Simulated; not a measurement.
# NbPd3: further runs on the relaxed cell

The task here is to estimate one member of a computed series from the others.

Method: DFT PBEsol, scalar-relativistic, plane waves, PAW.

## The structure to begin with

The structure is tetragonal, space group I4/mmm (No. 139). The conventional cell has a = 3.877 Å, b = 3.877 Å, c = 7.966 Å, α = 90.00°, β = 90.00°, γ = 90.00°. Nb (site symmetry 4/mmm) has 12 Pd at 2.74 to 2.78 Å in its first shell of neighbours. Pd (site symmetry -4m2) is surrounded by 8 Pd at 2.74 to 2.78 Å and 4 Nb at 2.78 Å. Pd (site symmetry 4/mmm) is surrounded by 4 Nb at 2.74 Å and 8 Pd at 2.78 Å.

Structure file:

```xyz
4
Lattice="-1.9387 1.9387 3.9830 1.9387 -1.9387 3.9830 1.9387 1.9387 -3.9830" Properties=species:S:1:pos:R:3 pbc="T T T"
Nb    0.0000    0.0000    0.0000
Pd    0.0000    1.9387    1.9915
Pd    1.9387    0.0000    1.9915
Pd    0.0000    0.0000    3.9830
```

It is the result of an earlier relaxation at this level (volume 14.97 Å³/atom; gap on the mesh: none (metal)).

The first run:

input.yaml reads:

```yaml
crystal:
  lattice:
    - [-1.9191442606, 1.9191442606, 3.9427623442]
    - [1.9191442606, -1.9191442606, 3.9427623442]
    - [1.9191442606, 1.9191442606, -3.9427623442]
  atoms:
    - { symbol: Nb, position: [0.0, 0.0, 0.0] }
    - { symbol: Pd, position: [0.75, 0.25, 0.5] }
    - { symbol: Pd, position: [0.25, 0.75, 0.5] }
    - { symbol: Pd, position: [0.5, 0.5, 0.0] }
basis:
  ecutwfc: 420
kpoints:
  mp_grid: { grid: [16, 16, 16] }
hamiltonian:
  xc: pbesol
scf:
  occupations: { method: gaussian, width: 0.1 }
output:
  forces: true
  stress: true
  eigenvalues: true
relax:
  adjacent_minimum: "off"
  f_tol: 0.01
  max_steps: 30
  cell: { stress_tol: 0.1, fix: [volume] }
```

Run with:

```
$ dft run input.yaml --threads 1 --pin off --max-ram 2560MiB --backend cpu --events-out ev --progress --plain --runs-dir out
```

Among the steps run: The cell scaled to 0.97 of its volume; Volume × 1.03; The cell scaled to 0.94 of its volume; Volume × 1.06; Point at V/V0 = 0.91; The cell scaled to 1.10 of its volume; Point at V/V0 = 0.88.

One of the session's tables, all rows but one given; the rest of the session is left out.

It belongs to the step «Fit of the equation of state». 

```
volume (Å³/atom)  energy above the lowest point (meV/atom)  pressure (GPa)
          13.174                                     196.6           39.82
          13.623                                     103.5           27.06
          14.073                                      43.1           16.38
          14.522                                         ?               ?
          14.971                                       0.0           -0.02
          15.420                                       9.1           -6.26
          15.869                                      34.2          -11.47
          16.468                                      88.1          -17.08
```

Q: Estimate the row for volume (Å³/atom) = 14.522 from the others.

Worked estimate for «energy above the lowest point (meV/atom)». A straight line through the neighbours (14.073, 43.1) and (14.971, 0.0) gives 43.1 + (0.0 − 43.1) × (14.522 − 14.073) / (14.971 − 14.073) = 21.6; a parabola fitted to 4 rows on both sides gives 10.0.

**Answer.** energy above the lowest point (meV/atom): 10.1; pressure (GPa): 7.45. In «energy above the lowest point (meV/atom)» the line misses by +11.5 and the parabola by -0.1.

Wall-clock times with 4 atoms in the input, where recorded: PBEsol fixed-volume relaxation (7 runs), 1.7 to 2.2 min each on one thread of Arm Neoverse V1; PBEsol cell relaxation, 2.4 min on one thread of Arm Neoverse V2. The times give a sense of scale, and aren't a controlled comparison. The hosts were shared, so the times are rough. The program was a development build.
